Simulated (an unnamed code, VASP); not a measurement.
**CuNi: VASP beside the unnamed code**

INCAR

```
PREC     = Accurate       # precision mode
ENCUT    = 520            # plane-wave cutoff, eV
EDIFF    = 1E-7           # SCF threshold, eV
ISMEAR   = -1             # smearing method
SIGMA    = 0.05           # smearing width, eV
LREAL    = False          # projectors in reciprocal space
LASPH    = True           # aspherical terms in the spheres
NELM     = 100            # most SCF steps
ALGO     = Normal         # electronic algorithm
ISIF     = 2              # what is computed and relaxed
LWAVE    = False          # write WAVECAR
LCHARG   = True           # write CHGCAR
ISPIN    = 2              # spin polarisation
MAGMOM   = 0.6 1          # initial moments
LORBIT   = 11             # projections on sites
LMAXMIX  = 4              # l up to which the mixer works
GGA      = PE             # functional
LELF     = True           # ELF
LVHAR    = True         
NBANDS   = 22             # bands
```

The input KPOINTS:

```
regular mesh
0
Gamma
  12 12 12
```

File POSCAR:

```
CuNi
1.0
    1.2389857026      0.7153287289      4.0715166638
   -1.2389857026      0.7153287289      4.0715166638
    0.0000000000     -1.4306574578      4.0715166638
Cu Ni
1 1
Direct
    0.0275800000     -0.0053910000     -0.0093850000
    0.4808150000      0.5194710000      0.4973660000
```

The input input.yaml:

```yaml
crystal:
  lattice:
    - [1.2389857026, 0.7153287289, 4.0715166638]
    - [-1.2389857026, 0.7153287289, 4.0715166638]
    - [0.0, -1.4306574578, 4.0715166638]
  atoms:
    - { symbol: Cu, position: [0.02758, -0.005391, -0.009385], spin: 0.6 }
    - { symbol: Ni, position: [0.480815, 0.519471, 0.497366], spin: 1.0 }
hamiltonian:
  xc: pbe
  pseudopotentials: { kind: paw }
magnetization:
  spin_polarized: true
kpoints:
  mp_grid: { grid: [12, 12, 12] }
scf:
  occupations: { method: fermi_dirac, width: 0.05 }
output:
  forces: true
  stress: true
  eigenvalues: true
  write_density: true
  write_potential: true
  elf: true
  volumetric_format: npy
```

Change from the starting cell: atoms moved at random, drawn with an rms of 0.05 Å.

Alike in both runs: task single point; functional PBE; k mesh 12 × 12 × 12; occupations fermi-dirac, width 0.05 eV; collinear spin, ferromagnetic start.

```csv
,VASP,unnamed code
version,VASP 6.6.1,unnamed code
potentials or method,"VASP PAW PBE potentials, release 64 (Cu, Ni)",unnamed-code PAW
plane-wave cutoff (eV),520,420
valence electrons in the cell,21,37
```

```csv
,VASP,unnamed code,unnamed code less VASP
gap on the k mesh at the Fermi level (eV),none,none,-
pressure (GPa),9.4,9.2,-0.25
largest component of the traceless stress (GPa),1.09,1.13,+0.042
rms of the force components (eV/Å),0.396,0.398,+0.0016
net moment per atom (μB),0.00,0.00,0.000
```

Atom by atom the forces differ by 0.002 eV/Å (rms over components). A gap of «none» marks a metal or a gap that the smearing closes. The two sets of potentials don't hold the same shells in valence.

Caveats: the starting moments weren't kept (unnamed code).

Time and hardware:

- unnamed code: 211 s of wall time on 2 threads of an Arm Neoverse V1, started by `dft run input.yaml --threads 2 --pin off --max-ram 5120MiB --backend cpu --events-out ev --progress --plain --runs-dir out`.

Each run was timed once on a host shared with other jobs, which can slow it. A run may also have computed things that aren't shown. The unnamed code was a development build.
